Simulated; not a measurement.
**EuMg2Sb2: the effect of functional**

Crystal: EuMg2Sb2.

```
Eu Sb Mg
1.0
     4.69500    0.00000    0.00000
    -2.34750    4.06599    0.00000
     0.00000    0.00000    7.72400
Eu Sb Mg
1 2 2
Direct
  0.00000 0.00000 0.00000
  0.33333 0.66667 0.25290
  0.66667 0.33333 0.74710
  0.66667 0.33333 0.36920
  0.33333 0.66667 0.63080
```

Alike in all runs:

- Program: an electronic-structure code
- Task: projected density of states
- Potentials or basis: built-in PAW
- k mesh: 7 × 7 × 4
- Occupations: fermi-dirac, width 0.05 eV
- Spin: collinear spin, ferromagnetic start
- Starting moments: [7.0, 0.0, 0.0, 0.0, 0.0] μB

| functional | cutoff | gap on the mesh (eV) | pressure (GPa) | largest force (eV/Å) |
| --- | --- | --- | --- | --- |
| LDA | 420 eV (not typed: the program's choice for these potentials) | none | -2.8 | 0.15 |
| PBEsol | 420 eV (not typed: the program's choice for these potentials) | ? | ? | ? |
| r2SCAN | 500 eV (not typed: the program's choice for these potentials) | 0.13 | 0.1 | 0.03 |

Problem. What does the run with functional PBEsol give?

Solution. gap on the mesh none; pressure -1.3 GPa; largest force 0.19 eV/Å.

Caveats: spin-orbit coupling is left out, which moves the levels of the heavy elements; a cell with one magnetic atom can't hold antiferromagnetic order, which such compounds often take; without U or exact exchange the f levels are misplaced, which can close gaps and shift moments and volumes; the PAW data sets come from PBE, with cores solved anew for the run's functional, which leaves a small shift of forces and pressure; the density of states is complete only up to the lowest level of the last band computed; the magnetic or orbital state may not be the lowest (some runs); odd divisions of the mesh miss points on the zone boundary, where band edges often lie, so the gap on the mesh can be too wide (some runs).

A k mesh can miss the band edges.

A gap of «none» marks a metal or a gap under the smearing width.

Run times: 3 timed runs behind this (inputs of 5 atoms) took 41 to 87 s of wall time each, on 2 threads of Arm Neoverse V2. Launch command: `dft run input.yaml --threads 2 --pin off --max-ram 5632MiB --backend cpu --events-out ev --progress --plain --runs-dir out`. The hosts were shared, and the program was a development build.
